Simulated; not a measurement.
**ZrO2: Y on a Zr site**

Computed with a plane-wave PAW code (scalar-relativistic, PAW set soft_2): PBE, collinear spin where a state has unpaired electrons to hold, 420 eV cutoff, k-mesh 2×2×2 shifted by half a step.

The relaxed host crystal (Kohn–Sham gap 3.65 eV over the whole zone):

```
Zr O
1.0
     5.18957    0.00000   -0.01199
     0.00000    5.24208    0.00000
    -0.89213    0.00000    5.30374
Zr O
4 8
Direct
  0.72423 0.95621 0.78997
  0.72423 0.54379 0.28997
  0.27577 0.45621 0.71003
  0.27577 0.04379 0.21003
  0.06498 0.17365 0.85000
  0.06498 0.32635 0.35000
  0.54902 0.25675 0.02447
  0.45098 0.75675 0.47553
  0.54902 0.24325 0.52447
  0.45098 0.74325 0.97553
  0.93502 0.67365 0.65000
  0.93502 0.82635 0.15000
```

Supercell of 24 atoms, rows of the matrix [[-1,0,-1],[1,1,0],[1,-1,0]] times the cell vectors; Y on a Zr site at (0.724, 0.956, 0.790) in fractions of the cell above. Atoms are relaxed at the host's cell; charged cells sit in a uniform background. The cell loses 1 of its 8 Zr, so this is a heavily doped crystal.

Distances from the Y atom (Å), by shell of the perfect crystal:

```csv
shell,perfect crystal,charge 0,charge -1
2 O,2.07 (2.06 to 2.08),2.19,2.19
3 O,2.17,2.28 (2.25 to 2.30),2.28 (2.25 to 2.30)
2 O,2.28 (2.27 to 2.30),2.34 (2.33 to 2.35),2.34
```

```
charge  moment of the cell (μB)  moment on Y (μB)  gap of the cell on the mesh (eV)                                carriers
     0                     0.50              0.00                              0.00  in a band of the host or near its edge
    -1                     0.00              0.00                              3.91                       none in the bands
```

On this mesh the host's own supercell has a gap of 3.85 eV.

At charge 0 a carrier lies in a band of the host or at its edge (levels aligned by the semicore states), so it isn't shown to be bound to the defect (semilocal functionals spread carriers too far and can miss a bound one), and no level is taken from that state.

No formation energy is given for the neutral state, since the neutral cell holds a carrier in a band.

No transition between neighbouring charges can be given. Lowest charge for a Fermi level at mid gap: -1, at the conduction band bottom: -1 (among the charges 0, -1). With the Fermi level at the valence band top the state -1 costs 2.27 eV, and 0.45 eV with the Fermi level at mid gap, which lies 1.82 eV above the valence band top; atoms are taken from and to the elements' standard states.

Caveats: semilocal functionals make gaps too small, which shifts levels too; small supercell, so energies and levels can be off by tenths of an eV; only one start was made, so other minima are possible.

Cost: 6 of the runs behind this needed 2.2 s to 1.9 min of wall time each (median 23 s), on 8 threads of Arm Neoverse V1. Of these: PBE single point (24 atoms), 2.2 s; PBE cell relaxation (12 atoms), 26 s; PBE relaxation (2 runs, 24 atoms), 19 s to 1.7 min each; PBE phonon run, 1.9 min. Launch command: `dft run input.yaml --threads 8 --pin off --max-ram 16384MiB --backend cpu --events-out ev --progress --plain --runs-dir out`. The times give a sense of scale, and aren't a controlled comparison. The machines were shared, and the program was a development build.
